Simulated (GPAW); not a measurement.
TiSi:

```xyz
2
Lattice="1.8162 -2.1176 0.0000 1.8162 2.1176 0.0000 0.0000 0.0000 3.8039" Properties=species:S:1:pos:R:3 pbc="T T T"
Ti    1.8162    0.0000    0.0000
Si    0.0000    0.0000    1.9020
```

The cell comes from a database or a generator and needn't be the stable form of this composition.

* Program: GPAW 26.7.0
* Task: relaxation of cell and atoms
* Functional: PBEsol
* Dispersion: D4
* Potentials or basis: PAW data sets generated in the run's folder for this functional
* Cutoff: 600 eV
* Basis: pw
* k mesh: 8 × 8 × 6
* Occupations: fermi-dirac, width 0.05 eV
* Spin: no spin polarisation

At the start: pressure -6.1 GPa; volume 14.63 Å³/atom.

Task: How do energy, volume and symmetry change on relaxing?

Result: Over 6 steps the energy falls by 16.3 meV/atom and the volume is 13.90 Å³/atom (-5.0 %); space group Cmmm (No. 65, to 0.05 Å).

Step by step:
| step | energy change (eV) | largest force (eV/Å) | pressure (GPa) | volume (Å³) |
| --- | --- | --- | --- | --- |
| 1 | 0.0000 | 0.0000 | -6.12 | 29.26 |
| 2 | -0.0109 | 0.0000 | -4.60 | 28.91 |
| 3 | -0.0241 | 0.0000 | 0.49 | 27.86 |
| 4 | -0.0252 | 0.0000 | 0.42 | 27.86 |
| 5 | -0.0323 | 0.0000 | 0.19 | 27.77 |
| 6 | -0.0325 | 0.0000 | 0.01 | 27.80 |

Final structure:
```cif
data_structure
_symmetry_space_group_name_H-M 'P 1'
_symmetry_Int_Tables_number 1
_cell_length_a 2.7133
_cell_length_b 2.7133
_cell_length_c 3.7983
_cell_angle_alpha 90.000
_cell_angle_beta 90.000
_cell_angle_gamma 96.229
_cell_volume 27.80
loop_
_atom_site_label
_atom_site_type_symbol
_atom_site_fract_x
_atom_site_fract_y
_atom_site_fract_z
_atom_site_occupancy
Ti1 Ti 0.50000 0.50000 0.00000 1
Si1 Si 0.00000 0.00000 0.50000 1
```

Caveat: the real-space grid changes only in steps as the cell moves; pairwise dispersion overbinds metals, which lowers pressure and volume.

Run time: the PBEsol+D4 cell relaxation behind this (2 atoms in its input) took 1.7 min of wall time on one thread of Arm Neoverse V2. The host was shared, so the time is rough.
